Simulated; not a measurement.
**Defect calculation, host AlP**

Computed with DFT PBE, scalar-relativistic, plane waves, PAW. Settings: 420 eV cutoff, 3×3×3 k-mesh, Gaussian smearing of 0.01 eV, collinear spin in charge 0 alone.

Host crystal, relaxed:

```xyz
2
Lattice="0.0000 2.7537 2.7537 2.7537 0.0000 2.7537 2.7537 2.7537 0.0000" Properties=species:S:1:pos:R:3 pbc="T T T"
Al    0.0000    0.0000    0.0000
P     4.1305    4.1305    4.1305
```

Supercell of 32 atoms, rows in host cell vectors: 1 -3 1; -3 1 1; 1 1 -3. Atoms relax at the host's cell, keeping the symmetry that the supercell leaves at the site. The cell is small, so energies carry finite-size errors of tenths of an eV. The host's Kohn–Sham gap is 1.63 eV. Atoms are taken from and returned to the elements' standard states. Charged cells are corrected for image charges with the computed static dielectric tensor (mean 10.4) and aligned with the host's potential at far atoms (alignment terms reach 0.13 eV; the program doubts the alignment in some charges, where it is up to 0.13 eV). No band-filling term is added, and the Fermi level counts from the host's valence band top.

Starting moments were lost in some runs.

The defect is a foreign atom on an Al site at (0.000, 0.000, 0.000) of the host cell.

```tsv
charge	E_f at the valence band top (eV)	over the neutral state (eV)	moment (μB)	largest move (Å)	atoms near the site
+1	0.11	-1.73	0.00	0.08	4 P at 2.31 Å
0	1.84	0.00	0.09	0.08	4 P at 2.31 Å
-1	4.05	2.21	0.00	0.07	4 P at 2.31 Å
```

Among the charges computed the stable one is +1 at the valence band top and stays so across the gap. In charge 0, -1 the extra carrier would gain by moving to a band edge of the host, so it isn't bound in the gap. In charge 0, -1 the cell has partly filled bands: a level of the defect may be part filled, the carrier may sit in the host's bands, or levels may cross between the k points, so transitions that involve it are doubtful. Fractional moments come from partly filled bands of the small cell.

(1) Which element is it? Judge by the nearest distance in charge 0 and covalent radii.
A. Si
B. Na
C. F
D. W
E. Zr

Results:

(1) A. The nearest neighbour is P at 2.31 Å, and the summed covalent radii with P are 1.64 Å for F, 2.73 Å for Na, 2.18 Å for Si, 2.69 Å for W, 2.82 Å for Zr, so Si fits best. Bonds can miss such sums by a tenth of an ångström or more.

Run times: 7 of the runs behind this took 1.4 s to 1.8 min of wall time each (median 11 s), on 1 to 4 threads of Arm Neoverse V1 (where recorded). For example: PBE single point, 11 s on 4 threads; PBE relaxation (3 runs), 24 s to 1.8 min each on 4 threads. Launch command of the longest: `dft run input.yaml --threads 4 --pin off --max-ram 8192MiB --backend cpu --events-out ev --progress --plain --runs-dir out`. Each time covers all that its run computed. Some machines were shared, and the program was a development build.
